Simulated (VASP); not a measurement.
TiGa under changes of volume

One of the cells (15.760 Å³/atom); the others are scaled copies at fixed shape and fractional positions:

```
Ga Ti
1.0
     2.81448    0.00000    0.00000
     0.00000    2.81448    0.00000
     0.00000    0.00000    3.97907
Ga Ti
1 1
Direct
  0.00000 0.00000 0.00000
  0.50000 0.50000 0.50000
```

The cell comes from a database or a generator and needn't be the stable form of this composition.

```yaml
Program: VASP 6.6.1
Functional: PBE
Potentials_or_basis: VASP PAW PBE potentials, release 64 (Ga_d, Ti_sv)
Cutoff: 520 eV
k_mesh: 9 × 9 × 7
Occupations: fermi-dirac, width 0.05 eV
Spin: no spin polarisation
```

```csv
volume (Å³/atom),energy over the lowest point (meV/atom),pressure (GPa)
14.524,41.32,11.4
14.833,?,?
15.142,9.70,5.1
15.760,0.00,0.0
16.069,2.06,-2.2
16.378,8.14,-4.1
```

Question: What does the run at 14.833 Å³/atom give?

Answer: Energy over the lowest point 22.48 meV/atom; pressure 8.1 GPa.

Worked out: A Birch-Murnaghan fit of order 3 (a polynomial in V^(-2/3)) to the other rows has its minimum at 15.77 Å³/atom with B0 = V·E''(V) = 117 GPa and B' = 4.2 at fixed shape and positions, which overstates the stiffness. It gives 22.48 meV/atom at 14.833 Å³/atom, against the run's 22.48, and -dE/dV = 8.1 GPa, against 8.1.

Energies are extrapolated to zero smearing.

Time and hardware: 6 timed runs behind this (PBE equation of state; inputs of 2 atoms) needed 17 to 19 s of wall time each (median 18 s), on one MPI rank of Intel Xeon Platinum 8559C (Emerald Rapids). Launch command: `mpirun -np 1 vasp_std > vasp.out`. The hosts were shared with other jobs, which can slow a run.
